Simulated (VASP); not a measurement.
# MgZnO2 (P3m1) in VASP: reference runs, part 2 of 2

VASP 6.6.1. The steps go on from the part before.

## (8) Equation of state, PBE, 12.82 Å³/atom (volume scaled by 1.04)

Input file INCAR:

```
PREC = Accurate ; ENCUT = 520
EDIFF = 1E-7 ; ISMEAR = -1
SIGMA = 0.05 ; LREAL = False
LASPH = True ; NELM = 60
ALGO = Normal ; ISIF = 2
LWAVE = False ; LCHARG = False
GGA = PE ; NBANDS = 21
```

Input file KPOINTS:

```
Automatic mesh
0
Gamma
  9 9 5
```

Input file POSCAR:

```
MgZnO2
1.0
    3.3492022697      0.0000000000      0.0000000000
   -1.6746011348      2.9004942479      0.0000000000
    0.0000000000      0.0000000000      5.2776486504
Zn Mg O
1 1 2
Direct
    0.6666666667      0.3333333333      0.0031840000
    0.3333333333      0.6666666667      0.4967400000
    0.6666666667      0.3333333333      0.3893440000
    0.3333333333      0.6666666667      0.8827320000
```

The run is started by

```sh
> cat potpaw_PBE.64/Zn/POTCAR potpaw_PBE.64/Mg/POTCAR potpaw_PBE.64/O/POTCAR > POTCAR
> mpirun -np 1 vasp_std > vasp.out
```

Wall time 36 s (1 thread of Intel Xeon Platinum 8559C (Emerald Rapids), shared host); peak memory 0.21 GiB.

The run converged. Its results:

| Quantity | Value |
| --- | --- |
| Free energy | -20.6914 eV |
| Pressure | -4.8 GPa |
| Largest force | 0.047 eV/Å |
| Band gap on the k mesh | 1.61 eV, direct |

## (9) Equation of state, PBE, 13.06 Å³/atom (volume scaled by 1.06)

Input file INCAR:

```
SYSTEM = MgZnO2
ALGO = Normal ; EDIFF = 1E-7
ENCUT = 520 ; GGA = PE
ISIF = 2 ; ISMEAR = -1
LASPH = .TRUE. ; LCHARG = .FALSE.
LREAL = .FALSE. ; LWAVE = .FALSE.
NBANDS = 21 ; NELM = 100
PREC = Accurate ; SIGMA = 0.05
```

Input file KPOINTS:

```
k-points
0
G
  9 9 5
  0 0 0
```

Input file POSCAR:

```
MgZnO2
1.0
    3.3705353434      0.0000000000      0.0000000000
   -1.6852676716      2.9189692317      0.0000000000
    0.0000000000      0.0000000000      5.3112651533
Zn Mg O
1 1 2
Direct
    0.6666666667      0.3333333333      0.0031840000
    0.3333333333      0.6666666667      0.4967400000
    0.6666666667      0.3333333333      0.3893440000
    0.3333333333      0.6666666667      0.8827320000
```

Potentials or basis: VASP PAW PBE potentials, release 64 (Zn, Mg, O).

The run is started by

```sh
> cat potpaw_PBE.64/Zn/POTCAR potpaw_PBE.64/Mg/POTCAR potpaw_PBE.64/O/POTCAR > POTCAR
> mpirun -np 1 vasp_std > vasp.out
```

OUTCAR:

```text
SYSTEM = MgZnO2
   EDIFF = 1E-7
   ENCUT = 520
   GGA = PE
   ISIF = 2
   ISMEAR = -1
   LASPH = .TRUE.
   LREAL = .FALSE.
   NELM = 100
   PREC = Accurate

 Found     50 irreducible k-points:

 Following reciprocal coordinates:
            Coordinates               Weight
  0.000000  0.000000  0.000000      1.000000
  0.111111 -0.000000  0.000000      6.000000
  0.222222  0.000000  0.000000      6.000000
  0.333333 -0.000000  0.000000      6.000000
  0.444444  0.000000  0.000000      6.000000
  0.111111  0.111111  0.000000      6.000000
   k-points           NKPTS =     50   k-points in BZ     NKDIM =     50   number of bands    NBANDS=     21
   number of dos      NEDOS =    301   number of ions     NIONS =      4
   total plane-waves  NPLWV =  31360
   dimension x,y,z NGX =    28 NGY =   28 NGZ =   40
   dimension x,y,z NGXF=    56 NGYF=   56 NGZF=   80
   ions per type =               1   1   2
   NGX,Y,Z   is equivalent  to a cutoff of  13.81, 13.81, 12.52 a.u.
   NGXF,Y,Z  is equivalent  to a cutoff of  27.62, 27.62, 25.04 a.u.
 SYSTEM =  MgZnO2
   PREC   = accura    normal or accurate (medium, high low for compatibility)
   ISTART =      0    job   : 0-new  1-cont  2-samecut
   ICHARG =      2    charge: 1-file 2-atom 10-const
[... 49 lines left out ...]
  ext. energy  EPLUGINS =         0.00000000
  ---------------------------------------------------
  free energy    TOTEN  =       -20.65671251 eV

  energy without entropy =      -20.65671251  energy(sigma->0) =      -20.65671251

 E-fermi :   1.4445     XC(G=0):  -9.8626

 val. band max:        0.6036864540   @ k =   0.0000   0.0000   0.0000
 cond. band min:       2.1701816546   @ k =   0.0000   0.0000   0.0000
 fundamental gap:      1.5664952006
 Fermi energy:         1.4444799078

 k-point     1 :       0.0000    0.0000    0.0000
  band No.  band energies     occupation
      1     -16.1873      2.00000
      2     -15.5111      2.00000
      3      -4.2732      2.00000
      4      -4.2732      2.00000
      5      -3.9113      2.00000
      6      -3.4636      2.00000
[... 133 lines left out ...]
     20      14.6556      0.00000
     21      15.2139      0.00000

 [... further k-points ...]
[... 5 lines left out ...]
  --------------------------------------------------------------------------------------
  -------------------------------------------------------------------------------------
  Total       -2.2199478     -2.2199478     -2.0929397     -0.0000000      0.0000000      0.0000000
  in kB      -68.0654875    -68.0654875    -64.1713098     -0.0000000      0.0000000      0.0000000
  external PRESSURE =     -66.7674283 kB  Pullay stress =       0.0000000 kB

 VOLUME and BASIS-vectors are now :
 -----------------------------------------------------------------------------
  energy-cutoff  :      520.00
  volume of cell :       52.25
      direct lattice vectors                 reciprocal lattice vectors
     3.370535343  0.000000000  0.000000000     0.296688774  0.171293344  0.000000000
    -1.685267672  2.918969232  0.000000000     0.000000000  0.342586687  0.000000000
     0.000000000  0.000000000  5.311265153     0.000000000  0.000000000  0.188279058

 POSITION                                       TOTAL-FORCE (eV/Angst)
 -----------------------------------------------------------------------------------
      1.68527      0.97299      0.01691         0.000000      0.000000      0.052036
     -0.00000      1.94598      2.63832         0.000000     -0.000000      0.009425
      1.68527      0.97299      2.06791         0.000000     -0.000000     -0.023654
     -0.00000      1.94598      4.68842        -0.000000     -0.000000     -0.037807
 -----------------------------------------------------------------------------------
    total drift:                                0.000000     -0.000001      0.000528

  FREE ENERGIE OF THE ION-ELECTRON SYSTEM (eV)
  ---------------------------------------------------
  free  energy   TOTEN  =       -20.6567125125 eV

  energy  without entropy=      -20.6567125084  energy(sigma->0) =      -20.65671251
```

OSZICAR:

```text
N       E                     dE             d eps       ncg     rms          rms(c)
DAV:   1     0.196191480264E+03    0.19619E+03   -0.12866E+04  2100   0.144E+03
DAV:   2    -0.361706596292E+01   -0.19981E+03   -0.18552E+03  2240   0.341E+02
DAV:   3    -0.242246507308E+02   -0.20608E+02   -0.20399E+02  2476   0.111E+02
DAV:   4    -0.245387768775E+02   -0.31413E+00   -0.31389E+00  2300   0.143E+01
DAV:   5    -0.245407728602E+02   -0.19960E-02   -0.19959E-02  2403   0.122E+00    0.123E+01
DAV:   6    -0.205649189010E+02    0.39759E+01   -0.10030E+01  2952   0.662E+01    0.625E+00
DAV:   7    -0.206855891044E+02   -0.12067E+00   -0.23392E+00  2125   0.143E+01    0.384E+00
DAV:   8    -0.206936229459E+02   -0.80338E-02   -0.53456E-01  2763   0.695E+00    0.134E+00
DAV:   9    -0.206554493991E+02    0.38174E-01   -0.10315E-01  2790   0.556E+00    0.344E-01
DAV:  10    -0.206560718067E+02   -0.62241E-03   -0.24304E-02  2140   0.113E+00    0.954E-02
DAV:  11    -0.206565689060E+02   -0.49710E-03   -0.66272E-04  2315   0.266E-01    0.450E-02
DAV:  12    -0.206567078562E+02   -0.13895E-03   -0.15992E-04  2180   0.153E-01    0.228E-02
DAV:  13    -0.206567103728E+02   -0.25167E-05   -0.52867E-05  2440   0.139E-01    0.108E-02
DAV:  14    -0.206567123373E+02   -0.19645E-05   -0.10099E-05  2130   0.344E-02    0.174E-03
DAV:  15    -0.206567125842E+02   -0.24690E-06   -0.10183E-06  2375   0.829E-03    0.993E-04
DAV:  16    -0.206567125125E+02    0.71651E-07   -0.12970E-07  1786   0.661E-03
   1 F= -.20656713E+02 E0= -.20656713E+02  d E =-.415345E-08
```

It took 35 s on 1 thread of Intel Xeon Platinum 8559C (Emerald Rapids), shared host; peak memory 0.21 GiB.

Results:

| Property | Result |
| --- | --- |
| Free energy | -20.6567 eV |
| Pressure | -6.7 GPa |
| Largest force | 0.052 eV/Å |
| Band gap on the k mesh | 1.57 eV, direct |

## (10) Equation of state, PBE

This step only gathers the single runs of the series.

What came out:

```yaml
Equilibrium_volume: 12.29 Å³/atom
Bulk_modulus_at_fixed_shape_and_positions: 123 GPa
Pressure_derivative_of_the_bulk_modulus: 4.3
```

Energy against volume, from the lowest point:
| volume (Å³/atom) | energy (meV/atom) |
| --- | --- |
| 11.585 | 17.30 |
| 11.831 | 7.05 |
| 12.078 | 1.46 |
| 12.324 | 0.00 |
| 12.571 | 2.29 |
| 12.817 | 7.95 |
| 13.064 | 16.62 |

Caveat: the cell was scaled at fixed shape and fractional positions, which overstates the stiffness of a crystal with free parameters, most of all of layers and chains.

## (11) Summary

```tsv
task	cell	gap on the mesh (eV)	pressure (GPa)	largest force (eV/Å)
single point	as given	1.71	-0.5	0.07
single point	atoms moved at random, drawn with an rms of 0.05 Å	1.64	0.1	0.71
equation of state	as given	-	-	-
```

Alike in all rows: level PBE; potentials or basis VASP PAW PBE potentials, release 64 (Zn, Mg, O); no spin polarisation; k mesh 9 × 9 × 5; cutoff (eV) 520; smearing fermi-dirac 0.05 eV.

Caveats: the cell was scaled at fixed shape and fractional positions, which overstates the stiffness of a crystal with free parameters, most of all of layers and chains (some runs).

Absolute energies hang on the potentials; compare differences alone.
